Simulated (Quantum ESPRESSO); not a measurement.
CuO:

```
CELL_PARAMETERS angstrom
2.87950 0.00000 0.00000
0.03907 2.87928 0.00000
0.01750 0.01724 5.17634
ATOMIC_POSITIONS crystal
Cu 0.00000 0.50000 0.00000
Cu 0.50000 0.00000 0.50000
O 0.99842 0.00167 0.74989
O 0.00158 0.99833 0.25011
```

The cell comes from a database or a generator and needn't be the stable form of this composition.

Base run:

| Item | Value |
| --- | --- |
| Program | Quantum ESPRESSO 7.5 |
| Functional | PBEsol |
| Potentials or basis | GBRV 1.5 PBEsol |
| Cutoff | 762 eV |
| Density cutoff | 6095 eV |
| k mesh | 9 × 9 × 5 |
| Occupations | fermi-dirac, width 0.05 eV |
| Spin | no spin polarisation |

Its results: band gap on the k mesh none (metal or under the smearing width); pressure -1.4 GPa; largest force 0.012 eV/Å.

Q: The run is repeated on the same cell with these changes: functional from PBEsol to LDA; potentials or basis from GBRV 1.5 PBEsol to GBRV 1.5 LDA. What comes out?

A: Band gap on the k mesh none (metal or under the smearing width); pressure -7.6 GPa; largest force 0.014 eV/Å.

Caveats: the run has no spin polarisation; semilocal functionals often make such compounds metallic where correlation or magnetic order opens a gap, which also shifts bond lengths.

Not every run made on this cell is shown here.

Wall-clock times with 4 atoms in the input: LDA band structure, 5.5 min on one thread of Arm Neoverse V1; PBEsol band structure, 8 min on one thread of Intel Xeon at 2.5 GHz (Skylake/Cascade Lake). Each time covers all that its run computed. The hosts were shared with other jobs.
